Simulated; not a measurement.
Crystal: CsFe2As2.

```
CELL_PARAMETERS angstrom
-1.83584 1.83584 8.00644
1.83584 -1.83584 8.00644
1.83584 1.83584 -8.00644
ATOMIC_POSITIONS crystal
Cs 0.00000 0.00000 0.00000
As 0.34437 0.34437 0.00000
As 0.65563 0.65563 0.00000
Fe 0.25000 0.75000 0.50000
Fe 0.75000 0.25000 0.50000
```

The cell is a database's computed one.

```yaml
Program: an electronic-structure code
Task: relaxation of cell and atoms
Functional: PBEsol
Potentials_or_basis: built-in PAW
Cutoff: "420 eV (not typed: the program's choice for these potentials)"
k_mesh: 10 × 10 × 10
Occupations: fermi-dirac, width 0.05 eV
Spin: collinear spin, ferromagnetic start
Starting_moments: "[0.0, 0.0, 0.0, 3.0, 3.0] μB"
```

At the start: volume 21.59 Å³/atom.

**Question.** Where does the relaxation end?

**Answer.** It ends after 6 steps and the volume is 20.76 Å³/atom (-3.8 %); space group I4/mmm (No. 139, to 0.05 Å); moment 1.54 μB per cell.

The path:
```csv
step,energy change (eV),largest force (eV/Å),volume (Å³)
1,0.0000,0.9409,107.94
2,-0.1048,0.5023,104.78
3,-0.1405,0.0504,103.00
4,-0.1424,0.0059,103.76
5,-0.1425,0.0028,103.79
6,-0.1421,0.0027,103.79
```

Final structure:
```cif
data_structure
_symmetry_space_group_name_H-M 'P 1'
_symmetry_Int_Tables_number 1
_cell_length_a 8.0260
_cell_length_b 8.0260
_cell_length_c 8.0260
_cell_angle_alpha 153.359
_cell_angle_beta 153.359
_cell_angle_gamma 38.033
_cell_volume 103.79
loop_
_atom_site_label
_atom_site_type_symbol
_atom_site_fract_x
_atom_site_fract_y
_atom_site_fract_z
_atom_site_occupancy
Cs1 Cs 0.00000 0.00000 0.00000 1
As1 As 0.34144 0.34144 0.00000 1
As2 As 0.65856 0.65856 0.00000 1
Fe1 Fe 0.25000 0.75000 0.50000 1
Fe2 Fe 0.75000 0.25000 0.50000 1
```

Caveat: the plane-wave basis is chosen anew once the cell has moved, so the energies of steps on either side of that aren't comparable; only a ferromagnetic start was run, and an antiferromagnetic order may lie lower in energy; the PAW data sets come from PBE, with cores solved anew for the run's functional, which leaves a small shift of forces and pressure.

Time and hardware: the PBEsol cell relaxation behind this (5 atoms in its input) took 7.3 min of wall time on 2 threads of Arm Neoverse N1, with a peak memory of 1 GiB. The command was `dft run input.yaml --threads 2 --pin off --max-ram 5632MiB --backend cpu --events-out ev --progress --plain --runs-dir out`. The host was shared, so the time is rough. The program was a development build.
